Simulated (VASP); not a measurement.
# SiRu (Pm-3m) in VASP: a series of runs

One crystal, SiRu, is run at these levels: PBE; tasks: single point.

All numbers are computed with VASP 6.6.1; they aren't measurements. Logs are shortened: lines on timing, memory, paths and dates and some standing lists are left out, and cuts for length are marked.

## Step 1: The structure

The structure is cubic, space group Pm-3m (No. 221). Conventional cell: a = 2.916 Å, b = 2.916 Å, c = 2.916 Å, α = 90.00°, β = 90.00°, γ = 90.00°. Ru (site symmetry m-3m) is surrounded by 8 Si at 2.53 Å. Si (site symmetry m-3m) is surrounded by 8 Ru at 2.53 Å.

The cell comes from a database or a generator and needn't be the stable form of this composition.

## Step 2: Single point, PBE

Input file INCAR:

```
PREC     = Accurate       # precision mode
ENCUT    = 400            # plane-wave cutoff, eV
EDIFF    = 1E-4           # SCF threshold, eV
ISMEAR   = 1              # smearing method
SIGMA    = 0.15           # smearing width, eV
LREAL    = False          # projectors in reciprocal space
LASPH    = True           # aspherical terms in the spheres
NELM     = 100            # most SCF steps
ALGO     = Normal         # electronic algorithm
ISIF     = 2              # what is computed and relaxed
LWAVE    = False          # write WAVECAR
LCHARG   = False          # write CHGCAR
GGA      = PE             # functional
NBANDS   = 16             # bands
ADDGRID  = False
```

Input file KPOINTS:

```
regular mesh
0
Gamma
  12 12 12
```

Input file POSCAR:

```
SiRu
1.0
    2.9161240700      0.0000000000      0.0000000000
    0.0000000000      2.9161240700      0.0000000000
    0.0000000000      0.0000000000      2.9161240700
Ru Si
1 1
Direct
    0.0000000000      0.0000000000      0.0000000000
    0.5000000000      0.5000000000      0.5000000000
```

Potentials or basis: VASP PAW PBE potentials, release 64 (Ru_pv, Si).

Started as:

```sh
$ cat potpaw_PBE.64/Ru_pv/POTCAR potpaw_PBE.64/Si/POTCAR > POTCAR
$ mpirun -np 1 vasp_std > vasp.out
```

OUTCAR:

```text
PREC = Accurate
   ENCUT = 400
   EDIFF = 1E-4
   ISMEAR = 1
   LREAL = False
   LASPH = True
   NELM = 100
   ISIF = 2
   GGA = PE

 Found     84 irreducible k-points:

 Following reciprocal coordinates:
            Coordinates               Weight
  0.000000  0.000000  0.000000      1.000000
  0.083333  0.000000  0.000000      6.000000
  0.166667  0.000000  0.000000      6.000000
  0.250000  0.000000  0.000000      6.000000
  0.333333  0.000000  0.000000      6.000000
  0.416667  0.000000  0.000000      6.000000
   k-points           NKPTS =     84   k-points in BZ     NKDIM =     84   number of bands    NBANDS=     16
   number of dos      NEDOS =    301   number of ions     NIONS =      2
   total plane-waves  NPLWV =   8000
   dimension x,y,z NGX =    20 NGY =   20 NGZ =   20
   dimension x,y,z NGXF=    40 NGYF=   40 NGZF=   40
   ions per type =               1   1
   NGX,Y,Z   is equivalent  to a cutoff of  11.40, 11.40, 11.40 a.u.
   NGXF,Y,Z  is equivalent  to a cutoff of  22.80, 22.80, 22.80 a.u.
 SYSTEM =  unknown system
   PREC   = accura    normal or accurate (medium, high low for compatibility)
   ISTART =      0    job   : 0-new  1-cont  2-samecut
   ICHARG =      2    charge: 1-file 2-atom 10-const
   ISPIN  =      1    spin polarized calculation?
   LNONCOLLINEAR =      F non collinear calculations
   LSORBIT =      F    spin-orbit coupling
   LASPH  =      T    aspherical Exc in radial PAW
   ENCUT  =  400.0 eV  29.40 Ry    5.42 a.u.   4.76  4.76  4.76*2*pi/ulx,y,z
   NELM   =    100;   NELMIN=  2; NELMDL= -5     # of ELM steps
   EDIFF  = 0.1E-03   stopping-criterion for ELM
   LREAL  =      F    real-space projection
   EDIFFG = 0.1E-02   stopping-criterion for IOM
   NSW    =      0    number of steps for IOM
   IBRION =     -1    ionic relax: 0-MD 1-quasi-New 2-CG
   NFREE  =      0    steps in history (QN), initial steepest desc. (CG)
   ISIF   =      2    stress and relaxation
   ISYM   =      2    0-nonsym 1-usesym 2-fastsym
   POTIM  = 0.5000    time-step for ionic-motion
   TEBEG  =    0.0;   TEEND  =   0.0 temperature during run
   PSTRESS=    0.0 pullay stress
   NELECT =      18.0000    total number of electrons
   NUPDOWN=      -1.0000    fix difference up-down
   EMIN   =  10.00;   EMAX   =-10.00  energy-range for DOS
   EFERMI =   0.00;   METHOD = LEGACY
   ISMEAR =     1;   SIGMA  =   0.15  broadening in eV -4-tet -1-fermi 0-gaus
   EFERMI_NEDOS =   21; number of points for ismear=-14 and -15
   IALGO  =     38    algorithm
   IMIX   =      4    mixing-type and parameters
     AMIX     =   0.40;   BMIX     =  1.00
     AMIX_MAG =   1.60;   BMIX_MAG =  1.00
  volume/ion in A,a.u.               =      12.40        83.67
  Fermi-wavevector in a.u.,A,eV,Ry     =   1.471272  2.780301 29.451737  2.164642
  Thomas-Fermi vector in A             =   2.586428
   LORBIT       =      0    0 simple, 1 ext, 2 COOP (PROOUT), +10 PAW based schemes
   GGA     = PE    functional components
   LHFCALC =     F    Hartree Fock is set to
   AEXX    =    0.0000 exact exchange contribution
   IVDW    =     0    specifies the selected vdW correction
   LEPSILON=     F    determine dielectric tensor
   LRPA    =     F    only Hartree local field effects (RPA)
 non-spin polarized calculation
 Methfessel and Paxton  Order N= 1 SIGMA  =   0.15
  energy-cutoff  :      400.00
  volume of cell :       24.80
 maximum number of plane-waves:       468
 NGX is ok and might be reduce to    20
   NGX =  9   NGY =  9   NGZ =  9

 number of electron      18.0000012 magnetization

 Free energy of the ion-electron system (eV)
  ---------------------------------------------------
  ext. energy  EPLUGINS =         0.00000000
  ---------------------------------------------------
  free energy    TOTEN  =       -15.89381083 eV

  energy without entropy =      -15.89322884  energy(sigma->0) =      -15.89361683

 E-fermi :  13.4840     XC(G=0): -13.2469

 val. band max:       13.4749989240   @ k =   0.5000   0.4167   0.2500
 cond. band min:      13.5782851354   @ k =   0.5000   0.4167   0.2500
 fundamental gap:      0.1032862114
 Fermi energy:        13.4839609676

 k-point     1 :       0.0000    0.0000    0.0000
  band No.  band energies     occupation
      1     -29.4176      2.00000
      2     -29.4176      2.00000
      3     -29.4176      2.00000
      4       0.2285      2.00000
      5       8.3155      2.00000
      6       8.3155      2.00000
[... 8 lines left out ...]
     15      24.4346      0.00000
     16      25.0127      0.00000

 k-point     2 :       0.0833    0.0000    0.0000
  band No.  band energies     occupation
      1     -29.4367      2.00000
      2     -29.4159      2.00000
      3     -29.4159      2.00000
      4       0.3646      2.00000
      5       8.3259      2.00000
      6       8.3716      2.00000
[... 8 lines left out ...]
     15      24.4384      0.00000
     16      25.4812      0.00000

 k-point     3 :       0.1667    0.0000    0.0000
  band No.  band energies     occupation
      1     -29.4883      2.00000
      2     -29.4109      2.00000
      3     -29.4109      2.00000
      4       0.7653      2.00000
      5       8.2607      2.00000
      6       8.5309      2.00000
[... 8 lines left out ...]
     15      24.4423      0.00000
     16      27.0404      0.00000

 k-point     4 :       0.2500    0.0000    0.0000
  band No.  band energies     occupation
      1     -29.5586      2.00000
      2     -29.4046      2.00000
      3     -29.4046      2.00000
      4       1.4084      2.00000
      5       7.8732      2.00000
      6       8.7645      2.00000
[... 8 lines left out ...]
     15      24.4441      0.00000
     16      27.6122      0.00000

 k-point     5 :       0.3333    0.0000    0.0000
  band No.  band energies     occupation
      1     -29.6283      2.00000
      2     -29.3982      2.00000
      3     -29.3982      2.00000
      4       2.2587      2.00000
      5       7.0308      2.00000
      6       9.0204      2.00000
[... 8 lines left out ...]
     15      24.4985      0.00000
     16      25.8474      0.00000

 k-point     6 :       0.4167    0.0000    0.0000
  band No.  band energies     occupation
      1     -29.6792      2.00000
      2     -29.3936      2.00000
      3     -29.3936      2.00000
      4       3.2518      2.00000
      5       5.9248      2.00000
      6       9.2255      2.00000
[... 8 lines left out ...]
     15      24.1896      0.00000
     16      24.1896      0.00000

 [... further k-points ...]
[... 5 lines left out ...]
  --------------------------------------------------------------------------------------
  -------------------------------------------------------------------------------------
  Total        0.8235934      0.8235934      0.8235934      0.0000000      0.0000000     -0.0000000
  in kB       53.2114949     53.2114949     53.2114949      0.0000000      0.0000000     -0.0000000
  external PRESSURE =      53.2114949 kB  Pullay stress =       0.0000000 kB

 VOLUME and BASIS-vectors are now :
 -----------------------------------------------------------------------------
  energy-cutoff  :      400.00
  volume of cell :       24.80
      direct lattice vectors                 reciprocal lattice vectors
     2.916124070  0.000000000  0.000000000     0.342920938  0.000000000  0.000000000
     0.000000000  2.916124070  0.000000000     0.000000000  0.342920938  0.000000000
     0.000000000  0.000000000  2.916124070     0.000000000  0.000000000  0.342920938

 POSITION                                       TOTAL-FORCE (eV/Angst)
 -----------------------------------------------------------------------------------
      0.00000      0.00000      0.00000         0.000000      0.000000      0.000000
      1.45806      1.45806      1.45806         0.000000      0.000000      0.000000
 -----------------------------------------------------------------------------------
    total drift:                                0.000000      0.000000      0.000000

  FREE ENERGIE OF THE ION-ELECTRON SYSTEM (eV)
  ---------------------------------------------------
  free  energy   TOTEN  =       -15.8938108269 eV

  energy  without entropy=      -15.8932288423  energy(sigma->0) =      -15.89361683
```

Run time: 8.4 s. Hardware: 1 thread of Intel Xeon 6975P-C (Granite Rapids), shared host; peak memory 0.13 GiB.

The run converged, but some of its settings lie outside the range that counts as converged, so its numbers aren't taken as properties of the crystal.

What came out:

```
Free energy            : -15.8938 eV
Pressure               : 5.3 GPa
Band gap on the k mesh : none (metal or under the smearing width)
```

## Step 3: Single point, PBE

Edit INCAR of step 2 so:

```diff
@@ -2,3 +2,3 @@
 ENCUT    = 400            # plane-wave cutoff, eV
-EDIFF    = 1E-4           # SCF threshold, eV
+EDIFF    = 1E-5           # SCF threshold, eV
 ISMEAR   = 1              # smearing method
```

KPOINTS is that of step 2.

POSCAR is that of step 2.

Potentials or basis: VASP PAW PBE potentials, release 64 (Ru_pv, Si).

Started as:

```sh
$ cat potpaw_PBE.64/Ru_pv/POTCAR potpaw_PBE.64/Si/POTCAR > POTCAR
$ mpirun -np 1 vasp_std > vasp.out
```

It took 8.5 s on 1 thread of Intel Xeon 6975P-C (Granite Rapids), shared host; peak memory 0.13 GiB.

These settings aren't checked as converged: the numbers below hold their error.

What came out:

```
Free energy            : -15.8938 eV
Pressure               : 5.0 GPa
Band gap on the k mesh : none (metal or under the smearing width)
```

## Step 4: Single point, PBE

Edit INCAR of step 3 so:

```diff
@@ -2,3 +2,3 @@
 ENCUT    = 400            # plane-wave cutoff, eV
-EDIFF    = 1E-5           # SCF threshold, eV
+EDIFF    = 1E-6           # SCF threshold, eV
 ISMEAR   = 1              # smearing method
```

KPOINTS is that of step 3.

POSCAR is that of step 3.

Started as:

```sh
$ cat potpaw_PBE.64/Ru_pv/POTCAR potpaw_PBE.64/Si/POTCAR > POTCAR
$ mpirun -np 1 vasp_std > vasp.out
```

Wall time 11 s (1 thread of Intel Xeon 6975P-C (Granite Rapids), shared host); peak memory 0.14 GiB.

These settings aren't checked as converged: the numbers below hold their error.

Results:

```
Free energy            : -15.8938 eV
Pressure               : 5.0 GPa
Band gap on the k mesh : none (metal or under the smearing width)
```

## Step 5: Single point, PBE

Edit INCAR of step 4 so:

```diff
@@ -2,3 +2,3 @@
 ENCUT    = 400            # plane-wave cutoff, eV
-EDIFF    = 1E-6           # SCF threshold, eV
+EDIFF    = 1E-7           # SCF threshold, eV
 ISMEAR   = 1              # smearing method
@@ -14,2 +14,2 @@
 NBANDS   = 16             # bands
-ADDGRID  = False
+ADDGRID  = True
```

KPOINTS is that of step 4.

POSCAR is that of step 4.

Started as:

```sh
$ cat potpaw_PBE.64/Ru_pv/POTCAR potpaw_PBE.64/Si/POTCAR > POTCAR
$ mpirun -np 1 vasp_std > vasp.out
```

It took 14 s on 1 thread of Intel Xeon 6975P-C (Granite Rapids), shared host; peak memory 0.17 GiB.

The run converged, but some of its settings lie outside the range that counts as converged, so its numbers aren't taken as properties of the crystal.

Results:

```yaml
Free_energy: -15.8938 eV
Pressure: 5.0 GPa
Band_gap_on_the_k_mesh: none (metal or under the smearing width)
```

## Step 6: The reference run

An earlier run on the cell as given: functional PBE; potentials or basis VASP PAW PBE potentials, release 64 (Ru_pv, Si); cutoff 520 eV; k mesh 9 × 9 × 9; occupations fermi-dirac, width 0.05 eV; no spin polarisation.

- Pressure: 5.7 GPa
- Band gap on the k mesh: none (metal or under the smearing width)
